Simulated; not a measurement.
**YB2: a single-point run**

The task is a single-point run on YB2. The structure is shown as the input types it.

Method: DFT, PBE, all-electron PAW with datasets made for the crystal, scalar-relativistic.

### Step 1. The starting structure

Symmetry: P6/mmm, No. 191, hexagonal system. The conventional cell has a = 3.304 Å, b = 3.304 Å, c = 3.846 Å, α = 90.00°, β = 90.00°, γ = 120.00°. Around Y (site symmetry 6/mmm) lie 12 B at 2.71 Å. Around B (site symmetry -6m2) lie 3 B at 1.91 Å and 6 Y at 2.71 Å.

Structure file:

```cif
data_structure
_symmetry_space_group_name_H-M 'P6/mmm'
_symmetry_Int_Tables_number 191
_cell_length_a 3.3042
_cell_length_b 3.3042
_cell_length_c 3.8465
_cell_angle_alpha 90.000
_cell_angle_beta 90.000
_cell_angle_gamma 120.000
_cell_volume 36.37
loop_
_atom_site_label
_atom_site_type_symbol
_atom_site_symmetry_multiplicity
_atom_site_Wyckoff_symbol
_atom_site_fract_x
_atom_site_fract_y
_atom_site_fract_z
_atom_site_occupancy
Y1 Y 1 a 0.00000 0.00000 0.00000 1
B1 B 2 d 0.33333 0.66667 0.50000 1
```

### Step 2. Input and run

input.yaml

```yaml
crystal:
  lattice:
    - [3.3041995067, 0.0, 0.0]
    - [-1.6520997534, 2.861520712, 0.0]
    - [0.0, 0.0, 3.8465]
  atoms:
    - { symbol: "Y", position: [0.0, 0.0, 0.0] }
    - { symbol: B, position: [0.3333333333, 0.6666666667, 0.5] }
    - { symbol: B, position: [0.6666666667, 0.3333333333, 0.5] }
kpoints:
  mp_grid: { grid: [11, 11, 9] }
  band_path:
    path:
      - [0.0, 0.0, 0.0]
      - [0.5, 0.0, 0.0]
      - [0.3333333333, 0.3333333333, 0.0]
      - [0.0, 0.0, 0.0]
      - [0.0, 0.0, 0.5]
      - [0.5, 0.0, 0.5]
      - [0.3333333333, 0.3333333333, 0.5]
      - [0.0, 0.0, 0.5]
      - [0.5, 0.0, 0.5]
    npoints: 8
scf:
  occupations: { method: fermi_dirac, width: 0.03 }
  max_iter: 75
hamiltonian:
  xc: pbe
  pseudopotentials: { kind: all_electron, datasets: crystal }
output:
  forces: true
  stress: true
  eigenvalues: true
  efg: { contact_densities: true }
magnetization:
  spin_polarized: true
  initial_magnetization: 15
```

Run with:

```console
> dft run input.yaml --threads 1 --pin off --max-ram 4096MiB --backend cpu --events-out ev --progress --plain --runs-dir out
```

Q: Will this input give a usable result? If not, why, and what should change?

The program finished normally, with warnings (crystal datasets made, given moment on shells, gradients without spin orbit). Its log warns: «where an SCF of this run starts from atoms to list the orders of its open shells, Y (site 0, from 0) starts with 1.00 μB on its 4d shell ...»

Look at the input: magnetization.spin_polarized is true; magnetization.initial_magnetization is 15. The risk: unrealistic starting moment. The run ends with a total moment of 0.00 μB. It still converged here, which does not make the setting sound.

Run again and compare: delete magnetization.spin_polarized and magnetization.initial_magnetization (the default then holds).

Time and hardware: of two timed runs behind this (inputs of 3 atoms), the shorter took 12 s of wall time and the longer 35 s, on one thread of Arm Neoverse V1. The hosts were shared with other jobs. The program was a development build.
